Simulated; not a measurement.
**AlBO3 (database structure): how the settings move a single-point run**

How sensitive is a single-point run of AlBO3 (database structure) to its settings? A reference run comes first, then four runs with altered input.

Computed with an electronic-structure code (reference: DFT PBE, plane waves, PAW, scalar-relativistic, no spin polarisation, unless a step's input says otherwise).

## 1. The starting structure

It takes space group R-3c (No. 167, trigonal). The conventional cell has a = 4.474 Å, b = 4.474 Å, c = 13.778 Å, α = 90.00°, β = 90.00°, γ = 120.00°. Around Al (site symmetry -3) lie 6 O at 1.93 Å. Around B (site symmetry 32) lie 3 O at 1.38 Å. Around O (site symmetry 2) lie 1 B at 1.38 Å and 2 Al at 1.93 Å.

Structure file:

```
CELL_PARAMETERS angstrom
4.47436 0.00000 0.00000
-2.23718 3.87491 0.00000
-2.23718 1.29164 4.59250
ATOMIC_POSITIONS crystal
Al 0.00000 0.00000 0.00000
Al 0.50000 0.50000 0.50000
B 0.25000 0.75000 0.75000
B 0.75000 0.25000 0.25000
O 0.94093 0.75000 0.75000
O 0.25000 0.44093 0.75000
O 0.55907 0.05907 0.75000
O 0.05907 0.25000 0.25000
O 0.75000 0.55907 0.25000
O 0.44093 0.94093 0.25000
```

## 2. Baseline

input.yaml reads:

```yaml
crystal:
  lattice:
    - [4.474354, 0.0, 0.0]
    - [-2.237177, 3.87491, 0.0]
    - [-2.237177, 1.291637, 4.592503]
  atoms:
    - { symbol: Al, position: [0.0, 0.0, 0.0] }
    - { symbol: Al, position: [0.5, 0.5, 0.5] }
    - { symbol: B, position: [0.25, 0.75, 0.75] }
    - { symbol: B, position: [0.75, 0.25, 0.25] }
    - { symbol: O, position: [0.94093, 0.75, 0.75] }
    - { symbol: O, position: [0.25, 0.44093, 0.75] }
    - { symbol: O, position: [0.55907, 0.05907, 0.75] }
    - { symbol: O, position: [0.05907, 0.25, 0.25] }
    - { symbol: O, position: [0.75, 0.55907, 0.25] }
    - { symbol: O, position: [0.44093, 0.94093, 0.25] }
  symmetry: { tolerance: 0.0003 }
kpoints:
  mp_grid: { grid: [5, 5, 5], shift: [0, 0, 0] }
magnetization:
  spin_polarized: false
scf:
  occupations: { method: fermi_dirac, width: 0.0945 }
hamiltonian:
  pseudopotentials: { kind: paw }
  xc: pbe
basis:
  ecutwfc: 420
output:
  forces: true
  stress: true
  eigenvalues: true
```

Started as:

```
$ dft run input.yaml --threads 1 --pin off --max-ram 2560MiB --backend cpu --events-out ev --progress --plain --runs-dir out
```

The program printed, shortened:

```text
Warning: crystal.lattice misses the space group found at crystal.symmetry.tolerance 3.0e-4 in a digit that the deck types, which is why this is a warning: making the lattice exact moves one of its numbers by a whole unit of that number's last typed decimal, or more. The operation that it [...]
Warning: RAYON_NUM_THREADS=1 ignored (pool sized by the plan → 1); use --threads N
[...]
Pseudopotentials: kind: paw
Pseudopotential: Al, paw, valence charge 3, recommended cutoff 420 eV (normal), Al.paw
Pseudopotential: B, paw, valence charge 3, recommended cutoff 420 eV (normal), B.paw
Pseudopotential: O, paw, valence charge 6, recommended cutoff 420 eV (normal), O.paw
Functional definition: PBE
[...]
Crystal: 10 atoms, lattice volume = 79.624 Å³
Basis set: ecut = 420 eV, 1575 PW (Γ), exchange–correlation on 60×60×72 points (8 copies of the dense FFT grid, shifted against one another)
Bands: 34, of which v1, the nominal top of the filled ones, is band 24 counted from 1 (23 counted from 0)
Symmetry: 12 space group operations
Space group: R-3c (ITA 167), of the structure as read, at distance tolerance 1.3e-3 Å
k-points: 19 of 125
[...]
SCF iter   1: F=—  HF=-4803.415133 eV  |F-HF|=—  |Δ(HF+E_count)|=         —  Δρ=1.55e-3  dr2=6.94e-4  ethr=1.77e-3  ⟨swp⟩=7.1  Hψ=3218  notcnv=0  defer=16
[...]
SCF iter   6: F=-4803.418571 eV  HF=-4803.418571 eV  |F-HF|=3.30e-9  |Δ(HF+E_count)|=   1.92e-7  Δρ=3.14e-6  dr2=3.42e-9  ethr=2.08e-10  ⟨swp⟩=9.9  Hψ=2802  notcnv=0
[...]
SCF converged after 6 iterations
Free energy (F): -4803.418571 eV
[...]
E sigma→0 (E₀):  -4803.418571 eV
Fermi energy:    10.278602 eV
[...]
--- Forces (eV/Å), atoms counted from 1 ---
  atom   1  Al     0.00000000     0.00000000    -0.00000000
  atom   2  Al    -0.00000000     0.00000000     0.00000000
  atom   3  B      0.00000000     0.00000000    -0.00000000
  atom   4  B     -0.00000000     0.00000000     0.00000000
  atom   5  O      0.06422435     0.00000000     0.00000000
  atom   6  O     -0.03211217     0.05561992    -0.00000000
  atom   7  O     -0.03211217    -0.05561992     0.00000000
  atom   8  O     -0.06422435    -0.00000000     0.00000000
[...]
--- Stress (GPa, compression-positive) ---
        5.025390       0.000000       0.000000
        0.000000       5.025390      -0.000000
        0.000000      -0.000000       4.703127
  P = ⅓ Tr σ = 4.9180 GPa (49.180 kbar)
--- Band table (eV; the first three rows and the last of 19) ---
[...]
```

It took 2.5 s on 1 thread of Arm Neoverse V2, shared host; peak memory 0.33 GiB.

## 3. Changing settings: occupations.method cold, occupations.width 0.15

Changes to input.yaml since step 2:

```diff
@@ -22,3 +22,3 @@
 scf:
-  occupations: { method: fermi_dirac, width: 0.0945 }
+  occupations: { method: cold, width: 0.15 }
 hamiltonian:
```

Started as:

```
$ dft run input.yaml --threads 1 --pin off --max-ram 2560MiB --backend cpu --events-out ev --progress --plain --runs-dir out
```

The program printed, shortened:

```text
Warning: crystal.lattice misses the space group found at crystal.symmetry.tolerance 3.0e-4 in a digit that the deck types, which is why this is a warning: making the lattice exact moves one of its numbers by a whole unit of that number's last typed decimal, or more. The operation that it [...]
Warning: RAYON_NUM_THREADS=1 ignored (pool sized by the plan → 1); use --threads N
[...]
Pseudopotentials: kind: paw
Pseudopotential: Al, paw, valence charge 3, recommended cutoff 420 eV (normal), Al.paw
Pseudopotential: B, paw, valence charge 3, recommended cutoff 420 eV (normal), B.paw
Pseudopotential: O, paw, valence charge 6, recommended cutoff 420 eV (normal), O.paw
Functional definition: PBE
[...]
Crystal: 10 atoms, lattice volume = 79.624 Å³
Basis set: ecut = 420 eV, 1575 PW (Γ), exchange–correlation on 60×60×72 points (8 copies of the dense FFT grid, shifted against one another)
Bands: 34, of which v1, the nominal top of the filled ones, is band 24 counted from 1 (23 counted from 0)
Symmetry: 12 space group operations
[...]
Free energy (F): -4803.418571 eV
[...]
E sigma→0 (E₀):  -4803.418571 eV
Fermi energy:    10.321991 eV
Step filling:    the computed levels leave a gap of 5.9171 eV = 39.4 smearing widths at the electron count; against every level under it full and every level over it empty, smearing changes F+E_penalty+E_count by +1.99e-174 meV and its σ→0 estimate by -1.01e-169 meV
[...]
--- Forces (eV/Å), atoms counted from 1 ---
  atom   1  Al     0.00000000     0.00000000     0.00000000
  atom   2  Al    -0.00000000    -0.00000000     0.00000000
  atom   3  B      0.00000000     0.00000000    -0.00000000
  atom   4  B     -0.00000000     0.00000000     0.00000000
  atom   5  O      0.06422221     0.00000000    -0.00000000
  atom   6  O     -0.03211110     0.05561807    -0.00000000
  atom   7  O     -0.03211110    -0.05561807     0.00000000
  atom   8  O     -0.06422221     0.00000000    -0.00000000
[...]
--- Stress (GPa, compression-positive) ---
        5.025384       0.000000       0.000000
       -0.000000       5.025384      -0.000000
        0.000000      -0.000000       4.703121
  P = ⅓ Tr σ = 4.9180 GPa (49.180 kbar)
--- Band table (eV; the first three rows and the last of 19) ---
[...]
```

Wall time 2.5 s (1 thread of Arm Neoverse V2, shared host); peak memory 0.33 GiB.

The changed input (smearing) leaves the energy the same to the digits printed.

## 4. Changed: eigensolver.kind davidson, accuracy medium

Changes to input.yaml since step 2:

```diff
@@ -23,2 +23,3 @@
   occupations: { method: fermi_dirac, width: 0.0945 }
+  eigensolver: { kind: davidson }
 hamiltonian:
@@ -32 +33,2 @@
   eigenvalues: true
+accuracy: medium
```

Started as:

```
$ dft run input.yaml --threads 1 --pin off --max-ram 2560MiB --backend cpu --events-out ev --progress --plain --runs-dir out
```

The program printed, shortened:

```text
Warning: crystal.lattice misses the space group found at crystal.symmetry.tolerance 3.0e-4 in a digit that the deck types, which is why this is a warning: making the lattice exact moves one of its numbers by a whole unit of that number's last typed decimal, or more. The operation that it [...]
Warning: RAYON_NUM_THREADS=1 ignored (pool sized by the plan → 1); use --threads N
[...]
Pseudopotentials: kind: paw
Pseudopotential: Al, paw, valence charge 3, recommended cutoff 420 eV (normal), Al.paw
Pseudopotential: B, paw, valence charge 3, recommended cutoff 420 eV (normal), B.paw
Pseudopotential: O, paw, valence charge 6, recommended cutoff 420 eV (normal), O.paw
Functional definition: PBE
[...]
Crystal: 10 atoms, lattice volume = 79.624 Å³
Basis set: ecut = 420 eV, 1575 PW (Γ), exchange–correlation on 60×60×72 points (8 copies of the dense FFT grid, shifted against one another)
Bands: 34, of which v1, the nominal top of the filled ones, is band 24 counted from 1 (23 counted from 0)
Symmetry: 12 space group operations
[...]
SCF iter   6: F=-4803.418571 eV  HF=-4803.418571 eV  |F-HF|=6.80e-10  |Δ(HF+E_count)|=   1.84e-7  Δρ=5.25e-6  dr2=1.22e-8  ethr=7.82e-10  ⟨swp⟩=3.1  Hψ=1351  notcnv=0
[...]
SCF converged after 6 iterations
Free energy (F): -4803.418571 eV
[...]
E sigma→0 (E₀):  -4803.418571 eV
Fermi energy:    10.278588 eV
[...]
--- Forces (eV/Å), atoms counted from 1 ---
  atom   1  Al    -0.00000000     0.00000000    -0.00000000
  atom   2  Al     0.00000000     0.00000000     0.00000000
  atom   3  B      0.00000000     0.00000000    -0.00000000
  atom   4  B     -0.00000000     0.00000000     0.00000000
  atom   5  O      0.06429410    -0.00000000    -0.00000000
  atom   6  O     -0.03214705     0.05568033    -0.00000000
  atom   7  O     -0.03214705    -0.05568033     0.00000000
  atom   8  O     -0.06429410    -0.00000000     0.00000000
[...]
--- Stress (GPa, compression-positive) ---
        5.025182       0.000000       0.000000
        0.000000       5.025182      -0.000000
        0.000000      -0.000000       4.703305
  P = ⅓ Tr σ = 4.9179 GPa (49.179 kbar)
--- Band table (eV; the first three rows and the last of 19) ---
[... band rows left out ...]
[...]
```

It took 3.6 s on 1 thread of Arm Neoverse V2, shared host; peak memory 0.32 GiB.

Energy and cycle count are those of the reference, so the change (solver) left the result and the number of cycles as they were. Cost: 3.6 s against 2.5 s.

## 5. Changing settings: occupations.method tetrahedron_uncorrected, n_extra_bands 4, ecutrho_ratio 8, width left out

Changes to input.yaml since step 2:

```diff
@@ -22,3 +22,4 @@
 scf:
-  occupations: { method: fermi_dirac, width: 0.0945 }
+  occupations: { method: tetrahedron_uncorrected }
+  n_extra_bands: 4
 hamiltonian:
@@ -28,2 +29,3 @@
   ecutwfc: 420
+  ecutrho_ratio: 8
 output:
```

Started as:

```
$ dft run input.yaml --threads 1 --pin off --max-ram 2560MiB --backend cpu --events-out ev --progress --plain --runs-dir out
```

The program printed, shortened:

```text
Warning: crystal.lattice misses the space group found at crystal.symmetry.tolerance 3.0e-4 in a digit that the deck types, which is why this is a warning: making the lattice exact moves one of its numbers by a whole unit of that number's last typed decimal, or more. The operation that it [...]
Warning: RAYON_NUM_THREADS=1 ignored (pool sized by the plan → 1); use --threads N
scf.n_extra_bands = 4 over 24 filled bands (N_el = 48.0): the run solves 28 bands
[...]
Pseudopotentials: kind: paw
Pseudopotential: Al, paw, valence charge 3, recommended cutoff 420 eV (normal), Al.paw
Pseudopotential: B, paw, valence charge 3, recommended cutoff 420 eV (normal), B.paw
Pseudopotential: O, paw, valence charge 6, recommended cutoff 420 eV (normal), O.paw
Functional definition: PBE
[...]
Crystal: 10 atoms, lattice volume = 79.624 Å³
Basis set: ecut = 420 eV, 1575 PW (Γ), exchange–correlation on 90×90×100 points (8 copies of the dense FFT grid, shifted against one another)
[...]
SCF iter   6: F=-4803.418596 eV  HF=-4803.418596 eV  |F-HF|=6.46e-10  |Δ(HF+E_count)|=   1.96e-7  Δρ=5.04e-6  dr2=9.27e-9  ethr=2.08e-10  ⟨swp⟩=4.0  Hψ=1901  notcnv=0
[...]
SCF converged after 6 iterations
Free energy (F): -4803.418596 eV
[...]
E sigma→0 (E₀):  -4803.418596 eV
Fermi energy:    7.257526 eV
[...]
--- Forces (eV/Å), atoms counted from 1 ---
  atom   1  Al     0.00000000     0.00000000     0.00000000
  atom   2  Al    -0.00000000     0.00000000     0.00000000
  atom   3  B      0.00000000     0.00000000    -0.00000000
  atom   4  B     -0.00000000     0.00000000     0.00000000
  atom   5  O      0.06422962    -0.00000000    -0.00000000
  atom   6  O     -0.03211481     0.05562448    -0.00000000
  atom   7  O     -0.03211481    -0.05562448     0.00000000
  atom   8  O     -0.06422962     0.00000000     0.00000000
[...]
--- Stress (GPa, compression-positive) ---
        5.025357      -0.000000       0.000000
        0.000000       5.025357      -0.000000
        0.000000      -0.000000       4.703085
  P = ⅓ Tr σ = 4.9179 GPa (49.179 kbar)
--- Band table (eV; the first three rows and the last of 19) ---
[... band rows left out ...]
[...]
```

Run time: 2.5 s. Hardware: 1 thread of Arm Neoverse V2, shared host; peak memory 0.39 GiB.

Changing the smearing, band count and numerical grids hardly moves the energy: 0.0 meV/atom.

## 6. Variant: scf.algorithm density_mixing, preconditioner kerker, accuracy high

Changes to input.yaml since step 2:

```diff
@@ -23,2 +23,4 @@
   occupations: { method: fermi_dirac, width: 0.0945 }
+  algorithm: density_mixing
+  mixing: { preconditioner: kerker }
 hamiltonian:
@@ -32 +34,2 @@
   eigenvalues: true
+accuracy: high
```

Started as:

```
$ dft run input.yaml --threads 1 --pin off --max-ram 2560MiB --backend cpu --events-out ev --progress --plain --runs-dir out
```

The program printed, shortened:

```text
Warning: crystal.lattice misses the space group found at crystal.symmetry.tolerance 3.0e-4 in a digit that the deck types, which is why this is a warning: making the lattice exact moves one of its numbers by a whole unit of that number's last typed decimal, or more. The operation that it [...]
Warning: RAYON_NUM_THREADS=1 ignored (pool sized by the plan → 1); use --threads N
[...]
Pseudopotentials: kind: paw
Pseudopotential: Al, paw, valence charge 3, recommended cutoff 420 eV (normal), Al.paw
Pseudopotential: B, paw, valence charge 3, recommended cutoff 420 eV (normal), B.paw
Pseudopotential: O, paw, valence charge 6, recommended cutoff 420 eV (normal), O.paw
Functional definition: PBE
[...]
Crystal: 10 atoms, lattice volume = 79.624 Å³
Basis set: ecut = 420 eV, 1575 PW (Γ), exchange–correlation on 72×72×90 points (8 copies of the dense FFT grid, shifted against one another)
Bands: 34, of which v1, the nominal top of the filled ones, is band 24 counted from 1 (23 counted from 0)
Symmetry: 12 space group operations
[...]
SCF iter   1: F=—  HF=-4803.415115 eV  |F-HF|=—  |Δ(HF+E_count)|=         —  Δρ=1.55e-3  dr2=6.94e-4  ethr=1.77e-3  ⟨swp⟩=7.1  Hψ=3196  notcnv=0  defer=16
[...]
SCF iter   8: F=-4803.418571 eV  HF=-4803.418571 eV  |F-HF|=6.37e-12  |Δ(HF+E_count)|=  4.55e-12  Δρ=2.10e-7  dr2=2.63e-11  ethr=1.00e-12  ⟨swp⟩=3.0  Hψ=2512  notcnv=0
[...]
SCF converged after 8 iterations
Free energy (F): -4803.418571 eV
[...]
E sigma→0 (E₀):  -4803.418571 eV
Fermi energy:    10.278609 eV
[...]
--- Forces (eV/Å), atoms counted from 1 ---
  atom   1  Al     0.00000000     0.00000000     0.00000000
  atom   2  Al     0.00000000     0.00000000    -0.00000000
  atom   3  B      0.00000000     0.00000000    -0.00000000
  atom   4  B     -0.00000000     0.00000000     0.00000000
  atom   5  O      0.06420588    -0.00000000     0.00000000
  atom   6  O     -0.03210294     0.05560393    -0.00000000
  atom   7  O     -0.03210294    -0.05560393     0.00000000
  atom   8  O     -0.06420588     0.00000000     0.00000000
[...]
--- Stress (GPa, compression-positive) ---
        5.025484       0.000000       0.000000
        0.000000       5.025484      -0.000000
        0.000000      -0.000000       4.702987
  P = ⅓ Tr σ = 4.9180 GPa (49.180 kbar)
--- Band table (eV; the first three rows and the last of 19) ---
[...]
```

Run time: 3.1 s. Hardware: 1 thread of Arm Neoverse V2, shared host; peak memory 0.35 GiB.

The changed input (solver, mixing and accuracy level) leaves the energy the same to the digits printed.

## 7. Comparison

```tsv
run	ending	energy change	pressure (GPa)	gap (eV)	force (eV/Å)	cycles	time
reference	converged	0	4.9	5.92	0.06	6	2.5 s
1: occupations.method cold, occupations.width 0.15	converged	0.0 meV/atom (σ→0)	4.9	5.92	0.06	6	2.5 s
2: eigensolver.kind davidson, accuracy medium	converged	0.0 meV/atom	4.9	5.92	0.06	6	3.6 s
3: occupations.method tetrahedron_uncorrected, n_extra_bands 4, ecutrho_ratio 8, width left out	converged	0.0 meV/atom (σ→0)	4.9	5.92	0.06	6	2.5 s
4: scf.algorithm density_mixing, preconditioner kerker, accuracy high	converged	0.0 meV/atom	4.9	5.92	0.06	8	3.1 s
```

Residual by cycle in the longest SCF loop of each run; runs are numbered as in the table. The quantity is the density residual dr2, in eV.

```tsv
cycle	reference	run 1	run 2	run 3	run 4
1	6.9e-4	6.8e-4	7.1e-4	7.5e-4	6.9e-4
2	2.2e-4	2.2e-4	2.3e-4	2.3e-4	2.8e-4
3	3.4e-5	2.9e-5	3.2e-5	5.8e-5	4.4e-5
4	1.8e-6	1.8e-6	1.9e-6	3.8e-6	5.8e-6
5	2.0e-7	2.2e-7	3.8e-7	2.3e-7	4.7e-7
6	3.4e-9	3.0e-9	1.2e-8	9.3e-9	4.0e-8
7	-	-	-	-	1.7e-9
8	-	-	-	-	2.6e-11
```

**Reading.** Of the converged runs whose energies compare with the reference's, none moves it noticeably.

The gaps are Kohn-Sham values of a semilocal functional, not quasiparticle or optical gaps. Such gaps usually fall short of the measured ones.
